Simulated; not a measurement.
# Ca3BiN, space group Pm-3m: a convergence test of the plane-wave cutoff

With the program, Python API.

The cells in order, each with its output:

**Cell 1**
```python
import warnings

import dft
from pymatgen.core import Lattice, Structure
from pymatgen.io.ase import AseAtomsAdaptor
```

**Cell 2**
```python
warnings.simplefilter("ignore", dft.DeckWarning)
```

**Cell 3**
```python
pmg_structure = Structure(
    Lattice([(4.8884, 0.0, 0.0), (0.0, 4.8884, 0.0), (0.0, 0.0, 4.8884)]),
    ["Ca", "Ca", "Ca", "Bi", "N"],
    [
        (0.0, 0.5, 0.5),
        (0.5, 0.0, 0.5),
        (0.5, 0.5, 0.0),
        (0.0, 0.0, 0.0),
        (0.5, 0.5, 0.5),
    ],
)
structure = dft.Crystal.from_ase(AseAtomsAdaptor.get_atoms(pmg_structure))
```

**Cell 4**
```python
setup = (
    structure.calculation()
    .occupations("Gaussian")
    .kpoints(5)
    .functional("PBEsol")
    .stress()
)
```

**Cell 5**
```python
rows = []
for value in [250, 300, 350, 400, 450, 500]:
    data = setup.basis(value).run().report
    rows.append((value, data["free_energy_ev"] / len(data["lattice"]["sites"]), data["n_iterations"], sum(data["stress_gpa"][i][i] for i in range(3)) / 3, data["n_pw"]))

print(" cutoff (eV)   F/atom (eV)    iterations       P (GPa)   plane waves")
for row in rows:
    print(f"{str(row[0]):>12s}  {row[1]:12.5f}  {row[2]:12d}  {row[3]:12.3f}  {row[4]:12d}")
```
Output:
```text
 cutoff (eV)   F/atom (eV)    iterations       P (GPa)   plane waves
         250   -3600.90277             7        -0.485          1021
         300   -3601.36012             7        -1.448          1357
         350   -3601.42755             7        -1.528          1743
         400   -3601.43886             6        -1.508          2103
         450   -3601.44108             6        -1.504          2517
         500   -3601.44141             6        -1.504          2945
```

**Cell 6**
```python
for row in rows[:-1]:
    shift = 1000 * (row[1] - rows[-1][1])
    print(f"{row[0]}: {shift:+.2f} meV/atom" + ("  (within 5 meV)" if abs(shift) < 5 else ""))
```
Output:
```text
250: +538.64 meV/atom
300: +81.29 meV/atom
350: +13.86 meV/atom
400: +2.55 meV/atom  (within 5 meV)
450: +0.34 meV/atom  (within 5 meV)
```

From 400 eV on it stays within 5 meV an atom of the value at 500 eV; the first row (250 eV) is off by 538.6 meV and the last but one by 0.34 meV. The energy falls steadily, as expected when plane waves are added. The pressure moves from -0.49 to -1.50 GPa (the program's stress holds a Pulay correction, so it settles early).

Caveats:
- Pressure is positive in compression.
- Spin-orbit coupling, which matters for elements this heavy, is left out.
- The structure is a deposited one; some such entries were measured under pressure or heat, so a shift against it needn't be the functional's error alone.
- Shifts are counted from the last row, which is itself no proven limit.
- The script silences the warnings on its input, which a real study should read.
- Timing: 8.7 s on 1 thread of Intel(R) Xeon(R) Processor @ 2.30GHz, on a shared host, peak memory 0.63 GiB.
